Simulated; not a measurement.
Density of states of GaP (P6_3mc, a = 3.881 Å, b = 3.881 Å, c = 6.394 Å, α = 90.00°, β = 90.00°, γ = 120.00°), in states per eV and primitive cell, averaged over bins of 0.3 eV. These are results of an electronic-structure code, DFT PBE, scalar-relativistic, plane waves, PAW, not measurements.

Settings: cutoff 420 eV, Γ-centred mesh 12×12×4 on the computed 4-atom cell, Gaussian smearing of 0.02 eV; no spin polarisation.

The cell is relaxed at this level. The states (both spins) are summed by tetrahedra on a 18×18×6 mesh at the self-consistent density. Energies are bin centres; the table starts no lower than −8 eV and ends at 6 eV, or lower where the solved bands end.

The gap is 1.29 eV at this level, with the zero inside it.

```
E − E_F (eV) total P 3p Ga 4p Ga 4s P 3s
       -7.30   1.77  0.78   0.11   0.83  0.03
       -7.00   2.84  1.24   0.22   1.24  0.11
       -6.70   1.68  0.73   0.17   0.63  0.13
       -6.40   1.46  0.63   0.14   0.51  0.15
       -6.10   1.20  0.53   0.12   0.39  0.14
       -5.80   0.85  0.38   0.09   0.26  0.12
       -5.50   0.68  0.30   0.07   0.19  0.10
       -5.20   0.58  0.27   0.07   0.14  0.09
       -4.90   0.81  0.41   0.20   0.12  0.08
       -4.60   1.86  1.03   0.60   0.14  0.07
       -4.30   1.58  0.89   0.49   0.11  0.07
       -4.00   1.85  1.07   0.58   0.11  0.07
       -3.70   2.20  1.32   0.69   0.10  0.06
       -3.40   2.29  1.42   0.69   0.09  0.06
       -3.10   2.94  1.89   0.88   0.09  0.05
       -2.80   2.99  1.96   0.86   0.08  0.05
       -2.50   3.83  2.62   1.06   0.07  0.04
       -2.20   3.23  2.27   0.84   0.04  0.03
       -1.90   2.41  1.75   0.58   0.03  0.02
       -1.60   1.42  1.07   0.31   0.01  0.01
       -1.30   0.93  0.73   0.17   0.00  0.00
       -1.00   0.51  0.42   0.08   0.00  0.00
       -0.70   0.11  0.10   0.01   0.00  0.00
       -0.40   0.00  0.00   0.00   0.00  0.00
       -0.10   0.00  0.00   0.00   0.00  0.00
        0.20   0.00  0.00   0.00   0.00  0.00
        0.50   0.00  0.00   0.00   0.00  0.00
        0.80   0.07  0.01   0.02   0.02  0.02
        1.10   1.11  0.20   0.33   0.28  0.19
        1.40   1.60  0.33   0.46   0.41  0.25
        1.70   2.38  0.54   0.66   0.60  0.36
        2.00   3.05  0.77   0.86   0.70  0.39
        2.30   2.76  0.81   0.68   0.66  0.31
        2.60   1.60  0.52   0.38   0.36  0.13
        2.90   1.62  0.43   0.61   0.22  0.11
        3.20   3.35  0.75   1.51   0.29  0.25
        3.50   3.19  0.70   1.51   0.26  0.23
        3.80   2.62  0.59   1.28   0.19  0.14
        4.10   3.33  0.75   1.67   0.17  0.14
        4.40   1.95  0.43   0.92   0.10  0.11
        4.70   3.01  0.66   1.38   0.15  0.17
        5.00   2.46  0.52   1.14   0.10  0.13
        5.30   1.90  0.40   0.85   0.07  0.11
        5.60   1.90  0.38   0.78   0.07  0.10
```

The columns after the total are the main Löwdin projections on the occupied valence shells of the potentials; 1 other is left out. The rest of the total lies in those, in shells that are empty in the free atom, which aren't projected, and between the atoms.

This wurtzite form isn't the usual stable structure of the compound.

Cost: 3 timed runs behind this (inputs of 4 atoms) took 5.6 to 72 s of wall time each, on one thread of Arm Neoverse V2 (where recorded). For example: PBE single point, 72 s. Launch command of the longest: `dft run input.yaml --threads 1 --pin off --max-ram 2560MiB --backend cpu --events-out ev --progress --plain --runs-dir out`. Some hosts were shared with other jobs. The program was a development build.
